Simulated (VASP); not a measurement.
# PtS (P4_2/mmc) in VASP: settings compared

The runs below take PtS through band structure, with r2SCAN, TB-mBJ.

Program: VASP 6.6.1. These are calculated values, not measurements. Logs are shortened: lines on timing, memory, paths and dates and some standing lists are left out, and cuts for length are marked.

**1. The structure**

Symmetry: P4_2/mmc, No. 131, tetragonal system. Conventional cell: a = 3.494 Å, b = 3.494 Å, c = 6.116 Å, α = 90.00°, β = 90.00°, γ = 90.00°. Pt (site symmetry mmm) is surrounded by 4 S at 2.32 Å. Around S (site symmetry -4m2) lie 4 Pt at 2.32 Å.

The cell comes from a database or a generator and needn't be the stable form of this composition.

**2. Band structure, r2SCAN**

Input file INCAR:

```
ALGO = Normal
EDIFF = 1E-6
ENCUT = 520
ISIF = 2
ISMEAR = 0
LASPH = T
LCHARG = F
LMAXMIX = 4
LMIXTAU = T
LREAL = F
LWAVE = F
METAGGA = R2SCAN
NELM = 60
PREC = Accurate
SIGMA = 0.02
```

Input file KPOINTS:

```
k-points
0
Gamma
  8 8 6
```

Input file POSCAR:

```
PtS
1.0
    3.4944617300      0.0000000000      0.0000000000
    0.0000000000      3.4944617300      0.0000000000
    0.0000000000      0.0000000000      6.1162938900
Pt S
2 2
Direct
    0.0000000000      0.5000000000      0.0000000000
    0.5000000000      0.0000000000      0.5000000000
    0.0000000000      0.0000000000      0.2500000000
    0.0000000000      0.0000000000      0.7500000000
```

Input file KPOINTS_OPT:

```
path GXMGZRAZ,XR,MA
15
line-mode
reciprocal
 0.0000000000  0.0000000000  0.0000000000  G
 0.0000000000  0.5000000000  0.0000000000  X

 0.0000000000  0.5000000000  0.0000000000  X
 0.5000000000  0.5000000000  0.0000000000  M

 0.5000000000  0.5000000000  0.0000000000  M
 0.0000000000  0.0000000000  0.0000000000  G

 0.0000000000  0.0000000000  0.0000000000  G
 0.0000000000  0.0000000000  0.5000000000  Z

 0.0000000000  0.0000000000  0.5000000000  Z
 0.0000000000  0.5000000000  0.5000000000  R

 0.0000000000  0.5000000000  0.5000000000  R
 0.5000000000  0.5000000000  0.5000000000  A

 0.5000000000  0.5000000000  0.5000000000  A
 0.0000000000  0.0000000000  0.5000000000  Z

 0.0000000000  0.5000000000  0.0000000000  X
 0.0000000000  0.5000000000  0.5000000000  R

 0.5000000000  0.5000000000  0.0000000000  M
 0.5000000000  0.5000000000  0.5000000000  A
```

Potentials or basis: VASP PAW PBE potentials, release 64 (Pt, S).

The run is started by

```bash
$ cat potpaw_PBE.64/Pt/POTCAR potpaw_PBE.64/S/POTCAR > POTCAR
$ mpirun -np 1 vasp_std > vasp.out
```

OUTCAR:

```text
EDIFF = 1E-6
   ENCUT = 520
   ISIF = 2
   ISMEAR = 0
   LASPH = T
   LREAL = F
   METAGGA = R2SCAN
   NELM = 60
   PREC = Accurate

 ion  position               nearest neighbor table
   1  0.000  0.500  0.000-   3 2.32   4 2.32   3 2.32   4 2.32
   2  0.500  0.000  0.500-   3 2.32   4 2.32   3 2.32   4 2.32
   3  0.000  0.000  0.250-   1 2.32   2 2.32   1 2.32   2 2.32
   4  0.000  0.000  0.750-   1 2.32   2 2.32   1 2.32   2 2.32

  LATTYP: Found a simple tetragonal cell.
 ALAT       =     3.4944617300
 C/A-ratio  =     1.7502821214

  Lattice vectors:

 A1 = (   3.4944617300,   0.0000000000,   0.0000000000)
 A2 = (   0.0000000000,   3.4944617300,   0.0000000000)
 A3 = (   0.0000000000,   0.0000000000,   6.1162938900)

Analysis of symmetry for initial positions (statically):
=====================================================================
 Subroutine PRICEL returns:
 Original cell was already a primitive cell.

 Routine SETGRP: Setting up the symmetry group for a
 simple tetragonal supercell.

 Subroutine GETGRP returns: Found 16 space group operations
 (whereof  8 operations were pure point group operations)
 out of a pool of 16 trial point group operations.

The static configuration has the point symmetry D_2h.
 The point group associated with its full space group is D_4h.

Analysis of symmetry for dynamics (positions and initial velocities):
=====================================================================
 Subroutine PRICEL returns:
 Original cell was already a primitive cell.

 Routine SETGRP: Setting up the symmetry group for a
 simple tetragonal supercell.

 Subroutine GETGRP returns: Found 16 space group operations
 (whereof  8 operations were pure point group operations)
 out of a pool of 16 trial point group operations.

The dynamic configuration has the point symmetry D_2h.
 The point group associated with its full space group is D_4h.

 Subroutine INISYM returns: Found 16 space group operations
 (whereof  8 operations are pure point group operations),
 and found     1 'primitive' translations

----------------------------------------------------------------------------------------

                                     Primitive cell

  volume of cell :      74.6877

  direct lattice vectors                    reciprocal lattice vectors
     3.494461730  0.000000000  0.000000000     0.286167106  0.000000000  0.000000000
     0.000000000  3.494461730  0.000000000     0.000000000  0.286167106  0.000000000
     0.000000000  0.000000000  6.116293890     0.000000000  0.000000000  0.163497703

  length of vectors
     3.494461730  3.494461730  6.116293890     0.286167106  0.286167106  0.163497703

  position of ions in fractional coordinates (direct lattice)
     0.000000000  0.500000000  0.000000000
     0.500000000  0.000000000  0.500000000
     0.000000000  0.000000000  0.250000000
     0.000000000  0.000000000  0.750000000

  ion indices of the primitive-cell ions
   primitive index   ion index
                 1           1
                 2           2
                 3           3
                 4           4

----------------------------------------------------------------------------------------

 KPOINTS: k-points

Automatic generation of k-mesh.
 Grid dimensions read from file:
 generate k-points for:    8    8    6

 Generating k-lattice:

  Cartesian coordinates                     Fractional coordinates (reciprocal lattice)
     0.035770888  0.000000000  0.000000000     0.125000000  0.000000000  0.000000000
     0.000000000  0.035770888  0.000000000     0.000000000  0.125000000  0.000000000
     0.000000000  0.000000000  0.027249617     0.000000000  0.000000000  0.166666667

  Length of vectors
     0.035770888  0.035770888  0.027249617

  Shift w.r.t. Gamma in fractional coordinates (k-lattice)
     0.000000000  0.000000000  0.000000000

 Subroutine IBZKPT returns following result:
 ===========================================

 Found     60 irreducible k-points:

 Following reciprocal coordinates:
            Coordinates               Weight
  0.000000  0.000000  0.000000      1.000000
  0.125000  0.000000  0.000000      4.000000
  0.250000  0.000000  0.000000      4.000000
  0.375000  0.000000  0.000000      4.000000
  0.500000  0.000000  0.000000      2.000000
  0.125000  0.125000  0.000000      4.000000
[... 16 lines left out ...]
  0.375000  0.125000  0.166667     16.000000
  0.500000  0.125000  0.166667      8.000000
 [... further k-points ...]
   k-points           NKPTS =     60   k-points in BZ     NKDIM =     60   number of bands    NBANDS=     20
   number of dos      NEDOS =    301   number of ions     NIONS =      4
   total plane-waves  NPLWV =  37632
   dimension x,y,z NGX =    28 NGY =   28 NGZ =   48
   dimension x,y,z NGXF=    56 NGYF=   56 NGZF=   96
   ions per type =               2   2
   NGX,Y,Z   is equivalent  to a cutoff of  13.32, 13.32, 13.05 a.u.
   NGXF,Y,Z  is equivalent  to a cutoff of  26.64, 26.64, 26.09 a.u.
 SYSTEM =  unknown system
   PREC   = accura    normal or accurate (medium, high low for compatibility)
   ISTART =      0    job   : 0-new  1-cont  2-samecut
   ICHARG =      2    charge: 1-file 2-atom 10-const
   ISPIN  =      1    spin polarized calculation?
   LNONCOLLINEAR =      F non collinear calculations
   LSORBIT =      F    spin-orbit coupling
   LASPH  =      T    aspherical Exc in radial PAW
   ENCUT  =  520.0 eV  38.22 Ry    6.18 a.u.   6.50  6.50 11.37*2*pi/ulx,y,z
   NELM   =     60;   NELMIN=  2; NELMDL= -5     # of ELM steps
   EDIFF  = 0.1E-05   stopping-criterion for ELM
   LREAL  =      F    real-space projection
   EDIFFG = 0.1E-04   stopping-criterion for IOM
   NSW    =      0    number of steps for IOM
   IBRION =     -1    ionic relax: 0-MD 1-quasi-New 2-CG
   NFREE  =      0    steps in history (QN), initial steepest desc. (CG)
   ISIF   =      2    stress and relaxation
   ISYM   =      2    0-nonsym 1-usesym 2-fastsym
   POTIM  = 0.5000    time-step for ionic-motion
   TEBEG  =    0.0;   TEEND  =   0.0 temperature during run
   PSTRESS=    0.0 pullay stress
   NELECT =      32.0000    total number of electrons
   NUPDOWN=      -1.0000    fix difference up-down
   EMIN   =  10.00;   EMAX   =-10.00  energy-range for DOS
   EFERMI =   0.00;   METHOD = LEGACY
   ISMEAR =     0;   SIGMA  =   0.02  broadening in eV -4-tet -1-fermi 0-gaus
   EFERMI_NEDOS =   21; number of points for ismear=-14 and -15
   IALGO  =     38    algorithm
   IMIX   =      4    mixing-type and parameters
     AMIX     =   0.40;   BMIX     =  1.00
     AMIX_MAG =   1.60;   BMIX_MAG =  1.00
  volume/ion in A,a.u.               =      18.67       126.00
  Fermi-wavevector in a.u.,A,eV,Ry     =   1.234171  2.332244 20.724081  1.523177
  Thomas-Fermi vector in A             =   2.368871
   LORBIT       =      0    0 simple, 1 ext, 2 COOP (PROOUT), +10 PAW based schemes
   METAGGA = R2SCAN    functional components
   LHFCALC =     F    Hartree Fock is set to
   AEXX    =    0.0000 exact exchange contribution
   IVDW    =     0    specifies the selected vdW correction
   LEPSILON=     F    determine dielectric tensor
   LRPA    =     F    only Hartree local field effects (RPA)
 non-spin polarized calculation
 Gauss-broadening in eV      SIGMA  =   0.02
  energy-cutoff  :      520.00
  volume of cell :       74.69
 maximum number of plane-waves:      2035
 NGX is ok and might be reduce to    28
   NGX = 13   NGY = 13   NGZ = 23

 number of electron      32.0000005 magnetization

 Free energy of the ion-electron system (eV)
  ---------------------------------------------------
  ext. energy  EPLUGINS =         0.00000000
  ---------------------------------------------------
  free energy    TOTEN  =      -121.17222687 eV

  energy without entropy =     -121.17222687  energy(sigma->0) =     -121.17222687

 E-fermi :   6.5152     XC(G=0): -11.5751

 val. band max:        6.4154384702   @ k =   0.5000   0.5000   0.0000
 cond. band min:       7.1053236868   @ k =   0.5000   0.5000   0.0000
 fundamental gap:      0.6898852166
 Fermi energy:         6.5152016532

 k-point     1 :       0.0000    0.0000    0.0000
  band No.  band energies     occupation
      1      -9.5802      2.00000
      2      -7.3712      2.00000
      3      -2.6207      2.00000
      4       0.0136      2.00000
      5       0.0136      2.00000
      6       2.0785      2.00000
[... 12 lines left out ...]
     19      10.5655      0.00000
     20      12.2277      0.00000

 k-point     2 :       0.1250    0.0000    0.0000
  band No.  band energies     occupation
      1      -9.4653      2.00000
      2      -7.4066      2.00000
      3      -2.4625      2.00000
      4       0.0500      2.00000
      5       0.0691      2.00000
      6       1.8505      2.00000
[... 12 lines left out ...]
     19      10.8981      0.00000
     20      12.7320      0.00000

 k-point     3 :       0.2500    0.0000    0.0000
  band No.  band energies     occupation
      1      -9.1683      2.00000
      2      -7.4923      2.00000
      3      -2.0401      2.00000
      4       0.1406      2.00000
      5       0.2797      2.00000
      6       0.7394      2.00000
[... 12 lines left out ...]
     19      10.4850      0.00000
     20      11.6007      0.00000

 k-point     4 :       0.3750    0.0000    0.0000
  band No.  band energies     occupation
      1      -8.8365      2.00000
      2      -7.5779      2.00000
      3      -1.5135      2.00000
      4      -0.3180      2.00000
      5       0.2351      2.00000
      6       0.6873      2.00000
[... 429 lines left out ...]
 k-point    23 :       0.3750    0.1250    0.1667
  band No.  band energies     occupation
      1      -8.6818      2.00000
      2      -7.6532      2.00000
      3      -1.2690      2.00000
      4      -0.3197      2.00000
      5       0.0757      2.00000
      6       0.9161      2.00000
[... 12 lines left out ...]
     19       9.9327      0.00000
     20      12.7576      0.00000

 k-point    24 :       0.5000    0.1250    0.1667
  band No.  band energies     occupation
      1      -8.5630      2.00000
      2      -7.6341      2.00000
      3      -0.9505      2.00000
      4      -0.8468      2.00000
      5       0.1094      2.00000
      6       1.1542      2.00000
[... 12 lines left out ...]
     19       9.4118      0.00000
     20      13.0799      0.00000

 [... further k-points ...]
[... 5 lines left out ...]
  --------------------------------------------------------------------------------------
  -------------------------------------------------------------------------------------
  Total       -0.0001799     -0.0001799     -0.0729257      0.0000000      0.0000000      0.0000000
  in kB       -0.0038582     -0.0038582     -1.5643804      0.0000000      0.0000000      0.0000000
  external PRESSURE =      -0.5240323 kB  Pullay stress =       0.0000000 kB

 VOLUME and BASIS-vectors are now :
 -----------------------------------------------------------------------------
  energy-cutoff  :      520.00
  volume of cell :       74.69
      direct lattice vectors                 reciprocal lattice vectors
     3.494461730  0.000000000  0.000000000     0.286167106  0.000000000  0.000000000
     0.000000000  3.494461730  0.000000000     0.000000000  0.286167106  0.000000000
     0.000000000  0.000000000  6.116293890     0.000000000  0.000000000  0.163497703

 POSITION                                       TOTAL-FORCE (eV/Angst)
 -----------------------------------------------------------------------------------
      0.00000      1.74723      0.00000         0.000000      0.000000      0.000000
      1.74723      0.00000      3.05815         0.000000      0.000000      0.000000
      0.00000      0.00000      1.52907         0.000000      0.000000     -0.000000
      0.00000      0.00000      4.58722         0.000000      0.000000      0.000000
 -----------------------------------------------------------------------------------
    total drift:                               -0.000000      0.000000      0.000000

  FREE ENERGIE OF THE ION-ELECTRON SYSTEM (eV)
  ---------------------------------------------------
  free  energy   TOTEN  =      -121.1722268722 eV

  energy  without entropy=     -121.1722268722  energy(sigma->0) =     -121.17222687
```

Wall time 4.6 min (1 thread of Intel Xeon 6975P-C (Granite Rapids), shared host); peak memory 0.28 GiB.

What came out:

```
Free energy             : -121.1722 eV
Pressure                : -0.1 GPa
Band gap on the k mesh  : 0.69 eV, direct
Band gap along the path : 0.69 eV, direct
```

Stress tensor (GPa, compression positive):
```
 0.00  0.00  0.00
 0.00  0.00  0.00
 0.00  0.00 -0.16
```

Levels at the corners of the path, in eV from the valence-band top:
| point | band 14 | band 15 | band 16 | band 17 | band 18 | band 19 |
| --- | --- | --- | --- | --- | --- | --- |
| Γ | -1.92 | -1.83 | -1.47 | 3.70 | 3.70 | 4.15 |
| X | -0.93 | -0.43 | -0.31 | 1.66 | 2.89 | 3.07 |
| X | -0.93 | -0.43 | -0.31 | 1.66 | 2.89 | 3.07 |
| M | -1.91 | 0.00 | 0.00 | 0.69 | 1.68 | 4.58 |
| M | -1.91 | 0.00 | 0.00 | 0.69 | 1.68 | 4.58 |
| Γ | -1.92 | -1.83 | -1.47 | 3.70 | 3.70 | 4.15 |
| Γ | -1.92 | -1.83 | -1.47 | 3.70 | 3.70 | 4.15 |
| Z | -1.99 | -0.30 | -0.30 | 1.72 | 1.72 | 6.18 |
| Z | -1.99 | -0.30 | -0.30 | 1.72 | 1.72 | 6.18 |
| R | -1.89 | -1.82 | -0.51 | 2.38 | 3.74 | 4.21 |
| R | -1.89 | -1.82 | -0.51 | 2.38 | 3.74 | 4.21 |
| A | -1.09 | -0.21 | -0.21 | 1.97 | 1.97 | 3.74 |
| A | -1.09 | -0.21 | -0.21 | 1.97 | 1.97 | 3.74 |
| Z | -1.99 | -0.30 | -0.30 | 1.72 | 1.72 | 6.18 |
| X | -0.93 | -0.43 | -0.31 | 1.66 | 2.89 | 3.07 |
| R | -1.89 | -1.82 | -0.51 | 2.38 | 3.74 | 4.21 |
| M | -1.91 | 0.00 | 0.00 | 0.69 | 1.68 | 4.58 |
| A | -1.09 | -0.21 | -0.21 | 1.97 | 1.97 | 3.74 |

Caveat: the PAW data sets were made with another functional, which shifts forces and pressure a little; spin-orbit coupling is left out, which moves the levels of the heavy elements.

(Continued in part 2 of 2.)
